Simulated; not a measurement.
# Zn2NCl: reading a single point

```yaml
crystal:
  lattice:
    - [6.22747, 0.00000, 0.00000]
    - [0.00000, 7.50300, 0.00000]
    - [0.00000, 0.00000, 6.02757]
  atoms:
    - { symbol: Zn, position: [0.37743, 0.32463, 0.67579] }
    - { symbol: Zn, position: [0.62257, 0.67537, 0.17579] }
    - { symbol: Zn, position: [0.12257, 0.82463, 0.17579] }
    - { symbol: Zn, position: [0.87743, 0.17537, 0.67579] }
    - { symbol: Zn, position: [0.02889, 0.44746, 0.32418] }
    - { symbol: Zn, position: [0.97111, 0.55254, 0.82418] }
    - { symbol: Zn, position: [0.47111, 0.94746, 0.82418] }
    - { symbol: Zn, position: [0.52889, 0.05254, 0.32418] }
    - { symbol: Cl, position: [0.58140, 0.62220, 0.62440] }
    - { symbol: Cl, position: [0.41860, 0.37780, 0.12440] }
    - { symbol: Cl, position: [0.91860, 0.12220, 0.12440] }
    - { symbol: Cl, position: [0.08140, 0.87780, 0.62440] }
    - { symbol: N, position: [0.07620, 0.37340, 0.62450] }
    - { symbol: N, position: [0.92380, 0.62660, 0.12450] }
    - { symbol: N, position: [0.42380, 0.87340, 0.12450] }
    - { symbol: N, position: [0.57620, 0.12660, 0.62450] }
```

Method: PBE, no spin polarisation; PAW, plane waves to 420 eV, 4×4×4 Γ-centred mesh, fermi-dirac occupations (width 0.1 eV), atoms fixed.

(1) Which atom feels the largest force, and which way?

(2) What is the band gap?

(3) What does the stress say?

(4) Is it stable against the elements?

Origin: a database entry at a rescaled volume.

Results:

(1) The largest is on Zn1 (and as large on other atoms): 0.18 eV/Å, components (0.02, -0.17, -0.07). It makes 102° with the line to a nearest neighbour, N13 at 1.94 Å.

(2) The gap is 1.88 eV, direct at the points sampled.

(3) The pressure is -1.9 GPa (compression positive), so with the atoms held at these fractions the cell would first shrink.

(4) -0.48 eV an atom against the elements' usual phases (free molecules for gases, crystals otherwise, with no correction for O₂ or N₂), so it is bound against them; other compounds may still compete. Relaxing would lower it.

Cost: the run behind this (16 atoms in its input) took 7.6 min on one thread (processor not recorded). The program was a development build.
